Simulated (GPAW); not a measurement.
Here is a GPAW 26.7.0 calculation.

run.py

```python
import json
import numpy as np
from ase import Atoms
from ase.constraints import FixSymmetry
from ase.io import read, write
from ase.optimize import BFGS
from phonopy import Phonopy
from phonopy.structure.atoms import PhonopyAtoms
from gpaw import GPAW, PW

atoms = read('POSCAR')

calc = GPAW(mode=PW(510),
            xc='PBE',
            kpts={'size': (8, 8, 8), 'gamma': True},
            occupations={'name': 'fermi-dirac', 'width': 0.05},
            nbands=30,
            convergence={'density': 1e-06, 'eigenstates': 1e-09},
            maxiter=150,
            txt='gpaw.txt')
atoms.calc = calc
atoms.set_constraint(FixSymmetry(atoms))
BFGS(atoms, trajectory='relax.traj', logfile='-').run(fmax=0.005, steps=40)
atoms.set_constraint()
energy = atoms.get_potential_energy()
forces = atoms.get_forces()
stress = atoms.get_stress()
calc.write('gs.gpw')
write('result.traj', atoms)
print('Cell:', atoms.cell.cellpar().round(4))
print(atoms.get_scaled_positions().round(5))

def force_constants(scale):
    unit = PhonopyAtoms(symbols=atoms.get_chemical_symbols(), cell=atoms.cell[:] * scale**(1 / 3),
                        scaled_positions=atoms.get_scaled_positions())
    ph = Phonopy(unit, supercell_matrix=np.diag([1, 1, 1]), primitive_matrix=np.eye(3), symprec=1e-4)
    ph.generate_displacements(distance=0.02)
    forces = []
    for i, sc in enumerate(ph.supercells_with_displacements):
        a = Atoms(sc.symbols, cell=sc.cell, scaled_positions=sc.scaled_positions, pbc=True)
        c = GPAW(mode=PW(510),
                 xc='PBE',
                 kpts={'size': (8, 8, 8), 'gamma': True},
                 occupations={'name': 'fermi-dirac', 'width': 0.05},
                 nbands=30,
                 convergence={'density': 1e-06, 'eigenstates': 1e-09},
                 maxiter=150,
                 txt=f'disp-{scale:.3f}-{i:02d}.txt')
        a.calc = c
        f = a.get_forces()
        forces.append(f - f.mean(axis=0))
        print(f'displacement {i}: drift', f.mean(axis=0).round(5), flush=True)
    ph.forces = forces
    ph.produce_force_constants()
    ph.symmetrize_force_constants()
    return ph

qpoints = [[0.0, 0.0, 0.0]]
results = {}
for scale in [1.0]:
    ph = force_constants(scale)
    ph.run_qpoints(qpoints)
    nu = ph.qpoints.frequencies * 33.35641  # THz to cm^-1
    results[f'{scale:.3f}'] = nu.tolist()
    for qp, f in zip(qpoints, nu):
        print(scale, np.round(qp, 4), f.round(2))
json.dump(results, open('phonons.json', 'w'))
```

POSCAR

```
AgPd
1.0
    1.4119428162      0.8151855650      4.6343553347
   -1.4119428162      0.8151855650      4.6343553347
    0.0000000000     -1.6303711300      4.6343553347
Ag Pd
1 1
Direct
    0.0000000000      0.0000000000      0.0000000000
    0.5000000000      0.5000000000      0.5000000000
```

Potentials or basis: GPAW PAW data sets (gpaw-data 1.2.1), pw.

Launch:

```bash
$ OMP_NUM_THREADS=1 python run.py
```

Q: Predict the highest phonon frequency at Γ.

A: 203 cm⁻¹.

Q: What does it give for the band gap on the k mesh?

A: None (metal or under the smearing width).

Phonon frequencies in cm⁻¹ (negative: imaginary):
```tsv
q point	frequencies
(0.000, 0.000, 0.000)	0 0 0 87 87 203
```

Caveat: the cell is more than 3 GPa from zero pressure, which shifts response properties; the program warned that so skewed a cell can give wrong results.

Cost: the PBE phonon run behind this took 7.2 min on one thread of AMD EPYC 7R43 (Zen 3). The host was shared with other jobs.
